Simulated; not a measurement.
This run on BaSn5 needs a look.

The input input.yaml:

```yaml
crystal:
  lattice:
    - [5.3873463238, 0.0, 0.0]
    - [-2.6936731619, 4.6655787754, 0.0]
    - [0.0, 0.0, 7.31305726]
  atoms:
    - { symbol: Ba, position: [0.0, 0.0, 0.5] }
    - { symbol: Sn, position: [0.3333333333, 0.6666666667, 0.79599496] }
    - { symbol: Sn, position: [0.3333333333, 0.6666666667, 0.20400504] }
    - { symbol: Sn, position: [0.6666666667, 0.3333333333, 0.20400504] }
    - { symbol: Sn, position: [0.0, 0.0, 0.0] }
    - { symbol: Sn, position: [0.6666666667, 0.3333333333, 0.79599496] }
hamiltonian:
  xc: pbe
  pseudopotentials: { kind: nc }
kpoints:
  mp_grid: { grid: [6, 6, 4] }
scf:
  occupations: { method: fermi_dirac, width: 0.05 }
  max_iter: 75
output:
  forces: true
  stress: true
  eigenvalues: true
relax:
  f_tol: 0.01
  max_steps: 40
  cell: { stress_tol: 0.05 }
magnetization:
  spin_polarized: true
  spin_orbit: true
```

Potentials or basis: as the typed override names.

Launch:

```bash
$ dft run input.yaml --threads 2 --pin off --max-ram 5632MiB --backend cpu --events-out ev --progress --plain --runs-dir out
```

Output:

```text
Error: 2 input errors — fix all and re-run
  1. inconsistent input (magnetization.spin_orbit, magnetization.noncollinear): true requires noncollinear: true — spin–orbit coupling acts on 2-spinor wavefunctions; set both flags
  2. inconsistent input (magnetization.spin_orbit, hamiltonian.pseudopotentials.kind): true requires a fully-relativistic hamiltonian.pseudopotentials.kind (nc_fr or paw_fr), or kind: all_electron without datasets and paw, which then solves Dirac's equation on LAPW. paw_fr resolves this project's PAW files (source: dft) by j as it reads them
```

Problem. What happened, and what is wrong with the input?

Solution. The input was rejected before any iteration. The input holds a flaw that was put in on purpose: spin-orbit coupling on scalar files (magnetization = spin_polarized True, spin_orbit True; hamiltonian.pseudopotentials = kind nc).

The PBE cell relaxation behind this (6 atoms in its input) lasted 0.03 s of wall time on 2 threads of Intel Xeon Platinum 8259CL (Skylake/Cascade Lake). The host was shared with other jobs. The program was a development build.
